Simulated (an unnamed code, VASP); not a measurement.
**Two plane-wave programs on HfS2**

```
CELL_PARAMETERS angstrom
3.63966 0.00000 0.00000
-1.81983 3.15204 0.00000
0.00000 0.00000 6.05556
ATOMIC_POSITIONS crystal
Hf 0.00000 0.00000 0.00000
S 0.33333 0.66667 0.23605
S 0.66667 0.33333 0.76395
```

The cell is a database's computed one.

Alike in both runs: task band structure; functional PBE; k mesh 6 × 6 × 4; occupations fermi-dirac, width 0.05 eV; spin-orbit coupling, no magnetisation.

|  | VASP | unnamed code |
| --- | --- | --- |
| version | VASP 6.6.1 | unnamed code |
| potentials or method | VASP PAW PBE potentials, release 64 (Hf_pv, S) | unnamed-code PAW |
| plane-wave cutoff (eV) | 520 | 420 |
| valence electrons in the cell | 22 | 38 |

|  | VASP | unnamed code | unnamed code less VASP |
| --- | --- | --- | --- |
| gap on the k mesh at the Fermi level (eV) | 1.15 | 1.15 | -0.002 |
| least direct gap on the mesh (eV) | 1.94 | 1.95 | +0.003 |
| gap along the band path (eV) | 1.15 | 1.15 | -0.001 |
| pressure (GPa) | 1.4 | 1.8 | +0.43 |
| largest component of the traceless stress (GPa) | 0.55 | 0.50 | -0.048 |
| rms of the force components (eV/Å) | 0.068 | 0.092 | +0.0242 |

Atom by atom the forces differ by 0.024 eV/Å (rms over components). The two sets of potentials don't hold the same shells in valence.

Caveats: this functional lacks dispersion, which binds the layers, so the pressure and a relaxed spacing across them are unreliable.

How long it took:

|  | VASP | unnamed code |
| --- | --- | --- |
| wall time | not given | 81 s |
| run on | 1 core | 2 threads |
| processor | Intel Xeon Platinum 8488C (Sapphire Rapids) | Intel Xeon at 2.5 GHz (Skylake/Cascade Lake) |
| launch command | `mpirun -np 1 vasp_ncl > vasp.out` | `dft run input.yaml --threads 2 --pin off --max-ram 5632MiB --backend cpu --events-out ev --progress --plain --runs-dir out` |

Each time is that of a single run on a host shared with other jobs, which can slow it. A run may also have computed things that aren't shown. The unnamed code was a development build. These times show the scale of the cost.
